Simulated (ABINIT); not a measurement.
The system is NbB2.

```
Nb B
1.0
     3.08600    0.00000    0.00000
    -1.54300    2.67255    0.00000
     0.00000    0.00000    3.30600
Nb B
1 2
Direct
  0.00000 0.00000 0.00000
  0.66667 0.33333 0.50000
  0.33333 0.66667 0.50000
```

Base run:

- Program: ABINIT 10.8.3 (patched build)
- Functional: PBE
- Potentials or basis: JTH PAW PBE v2.0
- Cutoff: 435 eV
- k mesh: 10 × 10 × 8
- Occupations: fermi-dirac, width 0.05 eV
- Spin: no spin polarisation

Its results: band gap on the k mesh none (metal or under the smearing width); pressure 5.8 GPa.

Q: The run is repeated on the same cell with these changes: functional from PBE to PBEsol; k mesh from 10 × 10 × 8 to 6 × 6 × 5. What comes out?

A: Band gap on the k mesh none (metal or under the smearing width); pressure 0.6 GPa.

Several settings changed at once, so the effect can't be laid on one alone.

Caveats: some runs use coarse meshes; the atomic spheres overlap; the PAW data sets were made with another functional, which shifts forces and pressure a little (some runs).

Wall times with 3 atoms in the input: PBEsol single point, 13 s; PBE band structure, 32 s. They ran on one thread of Arm Neoverse V1. Launch command: `abinit run.abi > log 2>&1`. This isn't a like-for-like benchmark. The hosts were shared, so the times are rough.
